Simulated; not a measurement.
Crystal: FeI2.

```xyz
3
Lattice="4.0400 0.0000 0.0000 -2.0200 3.4987 0.0000 0.0000 0.0000 6.7500" Properties=species:S:1:pos:R:3 pbc="T T T"
I     2.0200    1.1662    5.0625
I     0.0000    2.3325    1.6875
Fe    0.0000    0.0000    0.0000
```

* Program: an electronic-structure code
* Task: single point
* Functional: PBE
* Potentials or basis: built-in PAW
* Cutoff: 420 eV (not typed: the program's choice for these potentials)
* k mesh: 8 × 8 × 4
* Occupations: fermi-dirac, width 0.05 eV
* Spin: collinear spin, ferromagnetic start
* Starting moments: [0.0, 0.0, 3.0] μB

On this cell: pressure -1.2 GPa; largest force 0.582 eV/Å; net moment 4.00 μB per cell; site moments I +0.16; Fe +3.47 μB; band gap on the k mesh none (metal or under the smearing width).

The same run follows on a disturbed copy (atoms moved at random, drawn with an rms of 0.05 Å):

```
I Fe
1.0
     4.04000    0.00000    0.00000
    -2.02000    3.49874    0.00000
     0.00000    0.00000    6.75000
I Fe
2 1
Direct
  0.68028 0.34311 0.74893
  0.34075 0.66946 0.25165
  0.01019 0.98686 0.99770
```

Task: What changes?

Result: The energy (extrapolated to zero smearing) moves by +5.8 meV/atom; pressure -1.2 GPa; largest force 0.662 eV/Å; net moment 4.00 μB per cell; site moments I +0.15, +0.16; Fe +3.46 μB; band gap on the k mesh none (metal or under the smearing width).

Forces on the atoms (eV/Å):
```
I    0.016 -0.086  0.578
I    0.042 -0.031 -0.660
Fe  -0.058  0.117  0.082
```

Stress tensor (GPa, compression positive):
```
-1.09 -0.01  0.06
-0.01 -1.04  0.12
 0.06  0.12 -1.58
```

Caveats: the cell's inner coordinates are idealised or old, which leaves forces on the atoms; semilocal functionals often make such compounds metallic where correlation or magnetic order opens a gap, which also shifts bond lengths; this functional lacks dispersion, which binds the layers, so the pressure and a relaxed spacing across them are unreliable (some runs).

Time and hardware: of two timed runs behind this (PBE single point; inputs of 3 atoms), the shorter took 17 s of wall time and the longer 96 s, on one thread of Intel Xeon at 2.3 GHz. Launch command: `dft run input.yaml --threads 1 --pin off --max-ram 3584MiB --backend cpu --events-out ev --progress --plain --runs-dir out`. The hosts were shared, and the program was a development build.
